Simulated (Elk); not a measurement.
# Where the states of PrAg lie

```cif
data_structure
_symmetry_space_group_name_H-M 'P 1'
_symmetry_Int_Tables_number 1
_cell_length_a 3.7632
_cell_length_b 3.7632
_cell_length_c 3.7632
_cell_angle_alpha 90.000
_cell_angle_beta 90.000
_cell_angle_gamma 90.000
_cell_volume 53.29
loop_
_atom_site_label
_atom_site_type_symbol
_atom_site_fract_x
_atom_site_fract_y
_atom_site_fract_z
_atom_site_occupancy
Pr1 Pr 0.50000 0.50000 0.50000 1
Ag1 Ag 0.00000 0.00000 0.00000 1
```

The runs use the primitive cell with vectors (3.763, 0.000, 0.000), (0.000, 3.763, 0.000), (0.000, 0.000, 3.763) Å, to which the k mesh refers.

Structure from Materials Project entry mp-2525 (possibly hypothetical), not relaxed further.

Semilocal functionals without a Hubbard term describe localised f shells poorly; where the shell is localised, the real material differs.

Runs of this kind can end on a higher state of the open shell or of the magnetic order, so this needn't be the ground state of the method.

Spin–orbit coupling is left out, though it moves levels of the heavy atoms by tenths of an eV or more.

Method: Elk 11.2.3 with local patches, DFT, PBE, all-electron APW+lo, Dirac cores, scalar-relativistic bands.

Settings: a Γ-centred 9×9×9 k mesh, Fermi–Dirac smearing of 0.0816 eV, R·Kmax = 8 on the mean sphere radius, lmax = 10, spin-polarised from start moments Pr1 up, ending with a cell moment of 2.51 μB; no run of a second program bears this one out, and levels, gaps and moments can depend on Elk's basis and start.

States per eV and cell, averaged over 0.6 eV, from -5.5 to 3.5 eV, with energies (bin centres) from the Fermi level; empty bins are left out. The partial columns, the largest 4 alone, are parts inside the muffin-tin spheres by angular momentum, or the part between the spheres (interstitial), summed over atoms of an element and both spins.

```
E (eV)  spin-up  spin-down  Pr f   Ag d  interstitial  Pr d
  -5.3     1.05       0.82  0.01   1.52          0.26  0.03
  -4.8     6.51       6.53  0.03  11.35          1.29  0.16
  -4.2     1.31       1.47  0.01   2.39          0.27  0.01
  -3.6     0.22       0.18  0.00   0.04          0.20  0.01
  -3.0     0.41       0.30  0.01   0.06          0.34  0.04
  -2.4     0.81       0.78  0.02   0.17          0.70  0.18
  -1.9     0.10       0.30  0.01   0.03          0.18  0.06
  -1.3     0.34       0.13  0.03   0.02          0.23  0.08
  -0.7     1.13       0.47  0.33   0.07          0.69  0.26
  -0.1     7.77       0.93  6.78   0.13          1.05  0.44
   0.5     5.62       0.98  4.46   0.15          1.03  0.71
   1.0     0.74       3.38  2.27   0.09          0.90  0.64
   1.6     1.07       8.88  8.02   0.08          0.95  0.69
   2.2     0.82       1.84  1.11   0.05          0.62  0.71
   2.8     0.81       1.01  0.23   0.06          0.59  0.78
   3.3     1.09       0.80  0.12   0.10          0.61  0.89
```

**Question.** Which of the resolved shells contributes most within 0.3 eV of the Fermi level?

**Answer.** Pr f, with 82 % of all states there; Pr d follows with 5 %.

**Question.** Where is the centre of the filled Pr f states between -15 eV and the top of the filled states?

**Answer.** -0.28 eV from the Fermi level.

The Elk run behind this (2 atoms in its input) took 3.5 min (wall time) on one thread (processor not recorded).
